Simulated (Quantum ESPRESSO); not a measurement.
NbB2:

```
CELL_PARAMETERS angstrom
3.08600 0.00000 0.00000
-1.54300 2.67255 0.00000
0.00000 0.00000 3.30600
ATOMIC_POSITIONS crystal
Nb 0.00000 0.00000 0.00000
B 0.66667 0.33333 0.50000
B 0.33333 0.66667 0.50000
```

* Program: Quantum ESPRESSO 7.5
* Task: single point
* Functional: PBEsol
* Potentials or basis: GBRV 1.5 PBEsol
* Cutoff: 612 eV
* Density cutoff: 4898 eV
* k mesh: 10 × 10 × 8
* Occupations: fermi-dirac, width 0.05 eV
* Spin: no spin polarisation

On this cell: pressure 0.2 GPa; largest force under 0.003 eV/Å; band gap on the k mesh none (metal or under the smearing width).

The same run follows on a disturbed copy (atoms moved at random, drawn with an rms of 0.05 Å):

```xyz
3
Lattice="3.0860 0.0000 0.0000 -1.5430 2.6726 0.0000 0.0000 0.0000 3.3060" Properties=species:S:1:pos:R:3 pbc="T T T"
Nb    0.0032   -0.0156    0.0345
B     1.5285    0.8822    1.6358
B     0.0390    1.7519    1.7127
```

**Question.** What does the disturbed cell give?

**Answer.** The energy (extrapolated to zero smearing) moves by +13.7 meV/atom; pressure 0.7 GPa; largest force 0.933 eV/Å; band gap on the k mesh none (metal or under the smearing width).

Forces in eV/Å, atoms in the order of the input:
```
Nb   0.104 -0.039 -0.202
B    0.684 -0.301  0.558
B   -0.788  0.340 -0.356
```

Stress tensor (GPa, compression positive):
```
 1.75 -0.28  0.10
-0.28  1.39 -0.03
 0.10 -0.03 -0.97
```

Time and hardware: of two timed runs behind this (PBEsol single point; inputs of 3 atoms), the shorter took 8.7 s of wall time and the longer 31 s, on 2 MPI ranks of Arm Neoverse V2. Launch command of the longer: `OMP_NUM_THREADS=1 mpirun -n 2 pw.x -nk 2 -in pw.in > pw.out`. The hosts were shared with other jobs, which can slow a run.
